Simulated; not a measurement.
Debugging a band structure of KBr, space group Pm-3m (the Python package of the program (0.2.0)).

The script reads `POSCAR_kbr`:
```text
KBr
1.0
   4.04349900    0.00000000    0.00000000
   0.00000000    4.04349900    0.00000000
   0.00000000    0.00000000    4.04349900
K Br
1 1
Direct
   0.00000000    0.00000000    0.00000000
   0.50000000    0.50000000    0.50000000
```

Script `kbr_bands.py`:
```python
import sys
import warnings

import dft
from ase.io import read
import matplotlib.pyplot as plt
import numpy as np

warnings.simplefilter("ignore", dft.DeckWarning)

atoms = read("POSCAR_kbr", format="vasp")
crystal = dft.Crystal.from_ase(atoms)

path = [
    ("G", (0.0, 0.0, 0.0)),
    ("X", (0.0, 0.5, 0.0)),
    ("M", (0.5, 0.5, 0.0)),
    ("G", (0.0, 0.0, 0.0)),
    ("R", (0.5, 0.5, 0.5)),
    ("X", (0.0, 0.5, 0.0)),
]
base = crystal.calculation()
base = base.functional("pbe")
base = base.pseudopotentials("paw")
base = base.basis(420)
base = base.kpoints(spacing=0.36)
base = base.occupations("fermi_dirac", width=0.02)
base = base.band_structure([point for _, point in path], intervals=10)
base = base.density()
try:
    result = base.run()
except dft.NonConvergedError as error:
    sys.exit(f"no convergence: {error}")
except dft.RefusalError as error:
    sys.exit(f"input refused: {error}")
rep = result.report

energy = rep["free_energy_ev"]
print("KBr: {:.6f} eV = {:.6f} Ry = {:.6f} Ha".format(energy, energy / 13.605693, energy / 27.211386))
print("Fermi level {:.4f} eV, {} k-points, {} symmetry operations".format(rep.fermi_energy_ev, rep["n_kpoints"], rep["n_symmetry_ops"]))

rho = result.density()
total = sum(ch.density_e_per_ang3 for ch in rho.channels[:2]) if len(rho.channels) < 3 else rho.channels[0].density_e_per_ang3
print("grid", rho.dims, "electrons", round(float(total.mean() * rho.cell_volume_ang3), 4))
profile = total.mean(axis=(1, 2))
print("planar average along grid axis 0 (e/A^3):")
print(np.array2string(profile[:: max(len(profile) // 16, 1)], precision=4))

bands = result.band_structure()
fermi = bands.fermi_energy_ev
reciprocal = 2 * np.pi * np.linalg.inv(result.lattice.cell_ang).T
steps = np.linalg.norm(np.diff(bands.kpoints_frac @ reciprocal, axis=0), axis=1)
distance = np.concatenate([[0], np.cumsum(steps)])
fig, ax = plt.subplots(figsize=(5, 4))
for channel, colour in zip(bands.channels, ("C0", "C3")):
    ax.plot(distance, channel.eigenvalues_ev - fermi, colour, lw=1)
ax.set_xticks(distance[::10], [label for label, _ in path])
ax.set(ylim=(-4, 4), ylabel="E - E_F (eV)", xlim=(0, distance[-1]))
ax.grid(axis="x")
fig.savefig("bands.png", dpi=100)
first = bands.channels[0].eigenvalues_ev - fermi
near = np.argsort(np.abs(first.mean(axis=0)))[:4]
for band in sorted(near):
    print(f"band {band + 1}: {first[:, band].min():.3f} to {first[:, band].max():.3f} eV")
```

`python kbr_bands.py` gives:
```text
KBr: -4324.357734 eV = -317.834434 Ry = -158.917217 Ha
Traceback (most recent call last):
  File "kbr_bands.py", line 40, in <module>
    print("Fermi level {:.4f} eV, {} k-points, {} symmetry operations".format(rep.fermi_energy_ev, rep["n_kpoints"], rep["n_symmetry_ops"]))
                                                                              ^^^^^^^^^^^^^^^^^^^
AttributeError: 'dict' object has no attribute 'fermi_energy_ev'
```

What is wrong, and how is it mended?

The fault: the report is a dict and is read by key. The change:

```diff
--- before
+++ after
@@ -39,3 +39,3 @@
 print("KBr: {:.6f} eV = {:.6f} Ry = {:.6f} Ha".format(energy, energy / 13.605693, energy / 27.211386))
-print("Fermi level {:.4f} eV, {} k-points, {} symmetry operations".format(rep.fermi_energy_ev, rep["n_kpoints"], rep["n_symmetry_ops"]))
+print("Fermi level {:.4f} eV, {} k-points, {} symmetry operations".format(rep["fermi_energy_ev"], rep["n_kpoints"], rep["n_symmetry_ops"]))
```

After the fix:

Output of `python kbr_bands.py`:
```text
KBr: -4324.357734 eV = -317.834434 Ry = -158.917217 Ha
Fermi level 4.2282 eV, 10 k-points, 48 symmetry operations
grid (30, 30, 30) electrons 16.0
planar average along grid axis 0 (e/A^3):
[0.4367 0.4231 0.3817 0.3166 0.2421 0.1777 0.1367 0.1226 0.1321 0.1588
 0.194  0.2271 0.2491 0.2587 0.261  0.261  0.261  0.2587 0.2491 0.2271
 0.194  0.1588 0.1321 0.1226 0.1367 0.1777 0.2421 0.3166 0.3817 0.4231]
band 6: -3.874 to -2.194 eV
band 7: -3.351 to -2.167 eV
band 8: -3.351 to -1.934 eV
band 9: 1.929 to 5.465 eV
```

Reading the output:
- Absolute energies stand on the zero of these potentials, so only differences at equal settings mean something. A total without «per atom» is that of the cell as typed.
- The computed bands are complete only to about 5.9 eV above the Fermi level.
- The zero of the levels is a convention of the potentials, so an absolute Fermi energy is no work function.
- In a crystal with a gap the Fermi level's place inside it depends on smearing and mesh.
- Densities and potentials on the grid are those of the valence electrons, and inside the cores they hang on the potentials used.
- This cell is a computed structure, which may not be the phase found in nature.
- Gaps and levels are Kohn-Sham values on a finite set of k-points, without spin-orbit coupling.

(Lines on the test bed's own set-up are left out of the output.)

Run times: 4 timed runs behind this (inputs of 2 atoms; 1 unconverged or failed) lasted 1.4 to 2.6 s of wall time each, on one thread (processor not recorded). The program was a development build.
